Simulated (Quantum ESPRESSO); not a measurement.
# WO3: single point with LDA

WO3:

```
W O
1.0
     3.80620    0.00000    0.00000
     0.00000    3.80620    0.00000
     0.00000    0.00000    3.80620
W O
1 3
Direct
  0.00000 0.00000 0.00000
  0.50000 0.00000 0.00000
  0.00000 0.50000 0.00000
  0.00000 0.00000 0.50000
```

The cell comes from a database or a generator and needn't be the stable form of this composition.

| Quantity | Value |
| --- | --- |
| Program | Quantum ESPRESSO 7.5 |
| Task | single point |
| Functional | LDA |
| Potentials or basis | PseudoDojo 0.4.1 SR LDA standard |
| Cutoff | 1143 eV |
| Density cutoff | 4572 eV |
| k mesh | 4 × 4 × 4 |
| Occupations | fixed |
| Spin | no spin polarisation |

| Property | Result |
| --- | --- |
| Band gap on the k mesh, mean-field level | 0.55 eV, indirect (least direct gap 1.61 eV) |

Levels at points of the mesh, in eV from the valence-band top:
```tsv
k point	band 13	band 14	band 15	band 16	band 17	band 18	band 19	band 20
(0.00, 0.00, 0.00)	-1.18	-1.06	-1.06	-1.06	0.55	0.55	0.55	5.65
(0.00, 0.00, -0.50)	-2.49	-1.49	-1.08	-1.08	0.60	4.07	4.07	5.66
(0.00, -0.50, -0.50)	-2.26	-1.93	-1.93	-0.01	4.09	4.09	5.44	7.11
(-0.50, -0.50, -0.50)	-5.44	0.00	0.00	0.00	5.47	5.47	5.47	8.74
```

Wall time 90 s on 1 thread of Intel(R) Xeon(R) 6975P-C (Granite Rapids), on a shared host, peak memory 0.13 GiB.

Caveat: spin-orbit coupling is left out, which moves the levels of the heavy elements. A k mesh can miss the band edges.
